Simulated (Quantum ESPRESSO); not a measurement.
AgAu:

```xyz
2
Lattice="2.9352 0.0000 0.0000 -1.4676 2.5419 0.0000 0.0000 0.0000 4.6969" Properties=species:S:1:pos:R:3 pbc="T T T"
Au    1.4676    0.8473    0.0000
Ag    0.0000    0.0000    2.3485
```

The cell comes from a database or a generator and needn't be the stable form of this composition.

```yaml
Program: Quantum ESPRESSO 7.5
Task: relaxation of cell and atoms
Functional: PBEsol
Dispersion: rVV10
Potentials_or_basis: GBRV 1.5 PBEsol
Cutoff: 762 eV
Density_cutoff: 6095 eV
k_mesh: 10 × 10 × 6
Occupations: fermi-dirac, width 0.05 eV
Spin: no spin polarisation
```

At the start: pressure -10.6 GPa; volume 17.52 Å³/atom.

Q: Where does the relaxation end?

A: Over 25 steps the energy falls by 47.6 meV/atom and the volume is 16.20 Å³/atom (-7.6 %); space group P-6m2 (No. 187, to 0.05 Å).

The path:
```
step  energy change (eV)  largest force (eV/Å)  pressure (GPa)  volume (Å³)
   1              0.0000                0.0000          -10.62        35.04
   2             -0.0359                0.0000           -8.68        34.44
   3             -0.0795                0.0000           -4.62        33.37
   4             -0.0913                0.0000            1.64        32.11
   5             -0.0916                0.0000            1.52        32.13
   6             -0.0921                0.0000            1.31        32.17
   7             -0.0928                0.0000            1.00        32.22
   8             -0.0935                0.0000            0.64        32.29
   9             -0.0941                0.0000            0.24        32.36
  10             -0.0946                0.0000           -0.15        32.43
  11             -0.0949                0.0000           -0.45        32.49
  12             -0.0950                0.0000           -0.69        32.54
  13             -0.0951                0.0000           -0.81        32.56
  14             -0.0952                0.0000           -0.77        32.55
  15             -0.0953                0.0000           -0.56        32.51
  16             -0.0951                0.0000           -0.19        32.44
  17             -0.0951                0.0000           -0.18        32.44
  18             -0.0952                0.0000           -0.17        32.43
  19             -0.0952                0.0000           -0.14        32.43
  20             -0.0952                0.0000           -0.12        32.42
  21             -0.0952                0.0000           -0.09        32.42
  22             -0.0952                0.0000           -0.05        32.41
  23             -0.0952                0.0000           -0.01        32.41
  24             -0.0952                0.0000            0.02        32.40
  25             -0.0953                0.0000            0.06        32.39
```

Final structure:
```xyz
2
Lattice="2.8370 0.0000 0.0000 -1.4185 2.4569 0.0000 0.0000 0.0000 4.6470" Properties=species:S:1:pos:R:3 pbc="T T T"
Au    1.4185    0.8190    0.0000
Ag    0.0000    0.0000    2.3235
```

Caveat: rVV10's parameter b was fitted to another functional; pairwise dispersion overbinds metals, which lowers pressure and volume.

Time and hardware: the Quantum ESPRESSO run behind this (2 atoms in its input) took 8 min (wall time) on 2 MPI ranks of Arm Neoverse V2. The host was shared, so the time is rough.
